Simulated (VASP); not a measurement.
Crystal: TiRh.

```
CELL_PARAMETERS angstrom
3.11520 0.00000 0.00000
0.00000 3.11520 0.00000
0.00000 0.00000 3.11520
ATOMIC_POSITIONS crystal
Rh 0.00000 0.00000 0.00000
Ti 0.50000 0.50000 0.50000
```

The cell comes from a database or a generator and needn't be the stable form of this composition.

```yaml
Program: VASP 6.6.1
Task: relaxation of cell and atoms
Functional: r2SCAN
Potentials_or_basis: VASP PAW PBE potentials, release 64 (Rh_pv, Ti_sv)
Cutoff: 600 eV
k_mesh: 8 × 8 × 8
Occupations: fermi-dirac, width 0.05 eV
Spin: no spin polarisation
```

At the start: pressure -3.7 GPa; volume 15.12 Å³/atom.

Where does the relaxation end?

Over 3 steps the energy falls by 3.4 meV/atom and the volume is 14.83 Å³/atom (-1.9 %); space group Pm-3m (No. 221, to 0.05 Å).

The path:
```csv
step,energy change (eV),largest force (eV/Å),pressure (GPa),volume (Å³)
1,0.0000,0.0000,-3.74,30.23
2,0.0137,0.0000,7.14,28.71
3,-0.0068,0.0000,-0.05,29.67
```

Final structure:
```yaml
crystal:
  lattice:
    - [3.09565, 0.00000, 0.00000]
    - [0.00000, 3.09565, 0.00000]
    - [0.00000, 0.00000, 3.09565]
  atoms:
    - { symbol: Rh, position: [0.00000, 0.00000, 0.00000] }
    - { symbol: Ti, position: [0.50000, 0.50000, 0.50000] }
```

Caveat: the PAW data sets were made with another functional, which shifts forces and pressure a little.

The r2SCAN cell relaxation behind this (2 atoms in its input) needed 4.2 min of wall time on one MPI rank of Intel Xeon Platinum 8259CL (Skylake/Cascade Lake). The command was `mpirun -np 1 vasp_std > vasp.out`. The host was shared with other jobs.
